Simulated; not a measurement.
**Convergence of BRh with the plane-wave cutoff**

All numbers below come from DFT PBE, scalar-relativistic, plane waves, PAW.

```
B Rh
1.0
     3.37707    0.00000    0.00000
    -1.68854    2.92463    0.00000
     0.00000    0.00000    4.09568
B Rh
2 2
Direct
  0.00000 0.00000 0.00000
  0.00000 0.00000 0.50000
  0.66667 0.33333 0.75000
  0.33333 0.66667 0.25000
```

- Γ-centred k-mesh: 15×15×10
- occupation rule: Gaussian smearing, 0.1 eV
- spin treatment: unpolarised
- valence charge of the PAW sets: B 3, Rh 17

The atoms stay fixed while the plane-wave cutoff is varied. ΔE is the energy extrapolated to zero smearing, less that of the reference run (600 eV). The cell isn't necessarily relaxed at this level. Pressure is positive in compression and holds a correction for the finite cutoff (Pulay stress).

Question: Tried: 200, 250, 300, 350, 420, 500, 600 eV. From which plane-wave cutoff on does the energy per atom stay within 100, 10 and 1 meV of the reference?

Answer: 350 for 100 meV, 420 for 10 meV, 500 for 1 meV. The reference itself isn't shown to be converged.

| cutoff (eV) | ΔE (meV/atom) | P (GPa) | plane waves at Γ |
| --- | --- | --- | --- |
| 200 | 5392 | -6.90 | 249 |
| 250 | 909 | 4.59 | 377 |
| 300 | 117 | 4.72 | 479 |
| 350 | 13.6 | 3.58 | 601 |
| 420 | 2.18 | 3.36 | 793 |
| 500 | 0.32 | 3.32 | 1011 |
| 600 | 0.00 | 3.32 | 1373 |

8 further runs of this set didn't finish or converge.

Timing: 7 timed runs behind this (PBE single point; inputs of 4 atoms) took 0.95 to 3 s of wall time each (median 1.5 s), on 2 threads (processor not recorded). The program was a development build.
